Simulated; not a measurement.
Input, command and steps of a relaxation.

```yaml
crystal:
  lattice:
    - [-4.4136984802, 4.4136984802, 4.4136984802]
    - [4.4136984802, -4.4136984802, 4.4136984802]
    - [4.4136984802, 4.4136984802, -4.4136984802]
  atoms:
    - { symbol: Zn, position: [0.0, 0.64567921, 0.64567921] }
    - { symbol: Zn, position: [0.35432079, 0.35432079, 0.0] }
    - { symbol: Zn, position: [0.64567921, 0.0, 0.64567921] }
    - { symbol: Zn, position: [0.64567921, 0.64567921, 0.0] }
    - { symbol: Zn, position: [0.35432079, 0.0, 0.35432079] }
    - { symbol: Zn, position: [0.0, 0.35432079, 0.35432079] }
    - { symbol: Zn, position: [0.79327684, 0.79327684, 0.79327684] }
    - { symbol: Zn, position: [0.20672316, 0.0, 0.0] }
    - { symbol: Zn, position: [0.0, 0.20672316, 0.0] }
    - { symbol: Zn, position: [0.0, 0.0, 0.20672316] }
    - { symbol: Zn, position: [0.2575221, 0.2575221, 0.6097178] }
    - { symbol: Zn, position: [0.7424779, 0.0, 0.3521957] }
    - { symbol: Zn, position: [0.0, 0.7424779, 0.3521957] }
    - { symbol: Zn, position: [0.7424779, 0.3521957, 0.0] }
    - { symbol: Zn, position: [0.2575221, 0.6097178, 0.2575221] }
    - { symbol: Zn, position: [0.0, 0.3521957, 0.7424779] }
    - { symbol: Zn, position: [0.3521957, 0.7424779, 0.0] }
    - { symbol: Zn, position: [0.3521957, 0.0, 0.7424779] }
    - { symbol: Zn, position: [0.6097178, 0.2575221, 0.2575221] }
    - { symbol: Zn, position: [0.6478043, 0.6478043, 0.3902822] }
    - { symbol: Zn, position: [0.6478043, 0.3902822, 0.6478043] }
    - { symbol: Zn, position: [0.3902822, 0.6478043, 0.6478043] }
    - { symbol: Co, position: [0.0, 0.0, 0.65620681] }
    - { symbol: Co, position: [0.0, 0.65620681, 0.0] }
    - { symbol: Co, position: [0.65620681, 0.0, 0.0] }
    - { symbol: Co, position: [0.34379319, 0.34379319, 0.34379319] }
basis:
  ecutwfc: 420
kpoints:
  mp_grid: { grid: [4, 4, 4] }
hamiltonian:
  xc: pbe
scf:
  occupations: { method: gaussian, width: 0.1 }
  lower_state_search: "off"
output:
  forces: true
  stress: true
  eigenvalues: true
relax:
  adjacent_minimum: "off"
  f_tol: 0.04
  max_steps: 70
  cell: { stress_tol: 0.4 }
```

```bash
dft run input.yaml --threads 4 --pin off --max-ram 10240MiB --backend cpu --events-out ev --progress --plain --runs-dir out
```

These are results of DFT PBE, scalar-relativistic, plane waves, PAW, not measurements.

Of 4 frames 4 are shown, positions in Å and forces in eV/Å; the SCF threshold varies from step to step. Steps run on the plane waves of an earlier cell, with a Pulay correction in the pressure. The basis is chosen afresh for the last frame, the zero of the energies, and at times for earlier ones too; energy and pressure step there, also at an unchanged geometry.

```xyz
26
Lattice="-4.4137 4.4137 4.4137 4.4137 -4.4137 4.4137 4.4137 4.4137 -4.4137" Properties=species:S:1:pos:R:3:forces:R:3 pbc="T T T" step=1 free_energy_over_end_meV_per_atom=8.13 pressure_GPa=4.83
Zn    5.6997    0.0000    0.0000   -0.0380    0.0000    0.0000
Zn    0.0000    0.0000    3.1277    0.0000    0.0000    0.0380
Zn    0.0000    5.6997    0.0000    0.0000   -0.0380    0.0000
Zn    0.0000    0.0000    5.6997    0.0000    0.0000   -0.0380
Zn    0.0000    3.1277    0.0000    0.0000    0.0380    0.0000
Zn    3.1277    0.0000    0.0000    0.0380    0.0000    0.0000
Zn    3.5013    3.5013    3.5013   -0.0257   -0.0257   -0.0257
Zn   -0.9124    0.9124    0.9124   -0.0257    0.0257    0.0257
Zn    0.9124   -0.9124    0.9124    0.0257   -0.0257    0.0257
Zn    0.9124    0.9124   -0.9124    0.0257    0.0257   -0.0257
Zn    2.6911    2.6911   -0.4179    0.0241    0.0241    0.0199
Zn   -1.7226    4.8316    1.7226    0.0241   -0.0199   -0.0241
Zn    4.8316   -1.7226    1.7226   -0.0199    0.0241   -0.0241
Zn   -1.7226    1.7226    4.8316    0.0241   -0.0241   -0.0199
Zn    2.6911   -0.4179    2.6911    0.0241    0.0199    0.0241
Zn    4.8316    1.7226   -1.7226   -0.0199   -0.0241    0.0241
Zn    1.7226   -1.7226    4.8316   -0.0241    0.0241   -0.0199
Zn    1.7226    4.8316   -1.7226   -0.0241   -0.0199    0.0241
Zn   -0.4179    2.6911    2.6911    0.0199    0.0241    0.0241
Zn    1.7226    1.7226    3.9958   -0.0241   -0.0241    0.0199
Zn    1.7226    3.9958    1.7226   -0.0241    0.0199   -0.0241
Zn    3.9958    1.7226    1.7226    0.0199   -0.0241   -0.0241
Co    2.8963    2.8963   -2.8963   -0.0223   -0.0223    0.0223
Co    2.8963   -2.8963    2.8963   -0.0223    0.0223   -0.0223
Co   -2.8963    2.8963    2.8963    0.0223   -0.0223   -0.0223
Co    1.5174    1.5174    1.5174    0.0223    0.0223    0.0223
26
Lattice="-4.4538 4.4538 4.4538 4.4538 -4.4538 4.4538 4.4538 4.4538 -4.4538" Properties=species:S:1:pos:R:3:forces:R:3 pbc="T T T" step=2 free_energy_over_end_meV_per_atom=1.32 pressure_GPa=1.60
Zn    5.7544    0.0000    0.0000   -0.0276    0.0000    0.0000
Zn    0.0000    0.0000    3.1531    0.0000    0.0000    0.0276
Zn    0.0000    5.7544    0.0000    0.0000   -0.0276    0.0000
Zn    0.0000    0.0000    5.7544    0.0000    0.0000   -0.0276
Zn    0.0000    3.1531    0.0000    0.0000    0.0276    0.0000
Zn    3.1531    0.0000    0.0000    0.0276    0.0000    0.0000
Zn    3.5344    3.5344    3.5344   -0.0070   -0.0070   -0.0070
Zn   -0.9193    0.9193    0.9193   -0.0070    0.0070    0.0070
Zn    0.9193   -0.9193    0.9193    0.0070   -0.0070    0.0070
Zn    0.9193    0.9193   -0.9193    0.0070    0.0070   -0.0070
Zn    2.7137    2.7137   -0.4246    0.0076    0.0076    0.0064
Zn   -1.7401    4.8784    1.7401    0.0076   -0.0064   -0.0076
Zn    4.8784   -1.7401    1.7401   -0.0064    0.0076   -0.0076
Zn   -1.7401    1.7401    4.8784    0.0076   -0.0076   -0.0064
Zn    2.7137   -0.4246    2.7137    0.0076    0.0064    0.0076
Zn    4.8784    1.7401   -1.7401   -0.0064   -0.0076    0.0076
Zn    1.7401   -1.7401    4.8784   -0.0076    0.0076   -0.0064
Zn    1.7401    4.8784   -1.7401   -0.0076   -0.0064    0.0076
Zn   -0.4246    2.7137    2.7137    0.0064    0.0076    0.0076
Zn    1.7401    1.7401    4.0291   -0.0076   -0.0076    0.0064
Zn    1.7401    4.0291    1.7401   -0.0076    0.0064   -0.0076
Zn    4.0291    1.7401    1.7401    0.0064   -0.0076   -0.0076
Co    2.9218    2.9218   -2.9218   -0.0064   -0.0064    0.0064
Co    2.9218   -2.9218    2.9218   -0.0064    0.0064   -0.0064
Co   -2.9218    2.9218    2.9218    0.0064   -0.0064   -0.0064
Co    1.5320    1.5320    1.5320    0.0064    0.0064    0.0064
26
Lattice="-4.4741 4.4741 4.4741 4.4741 -4.4741 4.4741 4.4741 4.4741 -4.4741" Properties=species:S:1:pos:R:3:forces:R:3 pbc="T T T" step=3 free_energy_over_end_meV_per_atom=0.49 pressure_GPa=0.12
Zn    5.7805    0.0000    0.0000   -0.0085    0.0000    0.0000
Zn    0.0000    0.0000    3.1677    0.0000    0.0000    0.0085
Zn    0.0000    5.7805    0.0000    0.0000   -0.0085    0.0000
Zn    0.0000    0.0000    5.7805    0.0000    0.0000   -0.0085
Zn    0.0000    3.1677    0.0000    0.0000    0.0085    0.0000
Zn    3.1677    0.0000    0.0000    0.0085    0.0000    0.0000
Zn    3.5514    3.5514    3.5514    0.0011    0.0011    0.0011
Zn   -0.9227    0.9227    0.9227    0.0011   -0.0011   -0.0011
Zn    0.9227   -0.9227    0.9227   -0.0011    0.0011   -0.0011
Zn    0.9227    0.9227   -0.9227   -0.0011   -0.0011    0.0011
Zn    2.7249    2.7249   -0.4282   -0.0011   -0.0011   -0.0009
Zn   -1.7492    4.9023    1.7492   -0.0011    0.0009    0.0011
Zn    4.9023   -1.7492    1.7492    0.0009   -0.0011    0.0011
Zn   -1.7492    1.7492    4.9023   -0.0011    0.0011    0.0009
Zn    2.7249   -0.4282    2.7249   -0.0011   -0.0009   -0.0011
Zn    4.9023    1.7492   -1.7492    0.0009    0.0011   -0.0011
Zn    1.7492   -1.7492    4.9023    0.0011   -0.0011    0.0009
Zn    1.7492    4.9023   -1.7492    0.0011    0.0009   -0.0011
Zn   -0.4282    2.7249    2.7249   -0.0009   -0.0011   -0.0011
Zn    1.7492    1.7492    4.0459    0.0011    0.0011   -0.0009
Zn    1.7492    4.0459    1.7492    0.0011   -0.0009    0.0011
Zn    4.0459    1.7492    1.7492   -0.0009    0.0011    0.0011
Co    2.9349    2.9349   -2.9349   -0.0002   -0.0002    0.0002
Co    2.9349   -2.9349    2.9349   -0.0002    0.0002   -0.0002
Co   -2.9349    2.9349    2.9349    0.0002   -0.0002   -0.0002
Co    1.5392    1.5392    1.5392    0.0002    0.0002    0.0002
26
Lattice="-4.4741 4.4741 4.4741 4.4741 -4.4741 4.4741 4.4741 4.4741 -4.4741" Properties=species:S:1:pos:R:3:forces:R:3 pbc="T T T" step=4 free_energy_over_end_meV_per_atom=0.00 pressure_GPa=0.13
Zn    5.7805    0.0000    0.0000   -0.0083    0.0000    0.0000
Zn    0.0000    0.0000    3.1677    0.0000    0.0000    0.0083
Zn    0.0000    5.7805    0.0000    0.0000   -0.0083    0.0000
Zn    0.0000    0.0000    5.7805    0.0000    0.0000   -0.0083
Zn    0.0000    3.1677    0.0000    0.0000    0.0083    0.0000
Zn    3.1677    0.0000    0.0000    0.0083    0.0000    0.0000
Zn    3.5514    3.5514    3.5514    0.0011    0.0011    0.0011
Zn   -0.9227    0.9227    0.9227    0.0011   -0.0011   -0.0011
Zn    0.9227   -0.9227    0.9227   -0.0011    0.0011   -0.0011
Zn    0.9227    0.9227   -0.9227   -0.0011   -0.0011    0.0011
Zn    2.7249    2.7249   -0.4282   -0.0011   -0.0011   -0.0010
Zn   -1.7492    4.9023    1.7492   -0.0011    0.0010    0.0011
Zn    4.9023   -1.7492    1.7492    0.0010   -0.0011    0.0011
Zn   -1.7492    1.7492    4.9023   -0.0011    0.0011    0.0010
Zn    2.7249   -0.4282    2.7249   -0.0011   -0.0010   -0.0011
Zn    4.9023    1.7492   -1.7492    0.0010    0.0011   -0.0011
Zn    1.7492   -1.7492    4.9023    0.0011   -0.0011    0.0010
Zn    1.7492    4.9023   -1.7492    0.0011    0.0010   -0.0011
Zn   -0.4282    2.7249    2.7249   -0.0010   -0.0011   -0.0011
Zn    1.7492    1.7492    4.0459    0.0011    0.0011   -0.0010
Zn    1.7492    4.0459    1.7492    0.0011   -0.0010    0.0011
Zn    4.0459    1.7492    1.7492   -0.0010    0.0011    0.0011
Co    2.9349    2.9349   -2.9349   -0.0004   -0.0004    0.0004
Co    2.9349   -2.9349    2.9349   -0.0004    0.0004   -0.0004
Co   -2.9349    2.9349    2.9349    0.0004   -0.0004   -0.0004
Co    1.5392    1.5392    1.5392    0.0004    0.0004    0.0004
```

Time: 100 s on 4 threads of Arm Neoverse V2, on a shared host, peak memory 1.8 GiB.

The k mesh is coarse. Spin polarisation was left out, and a magnetic state may lie lower.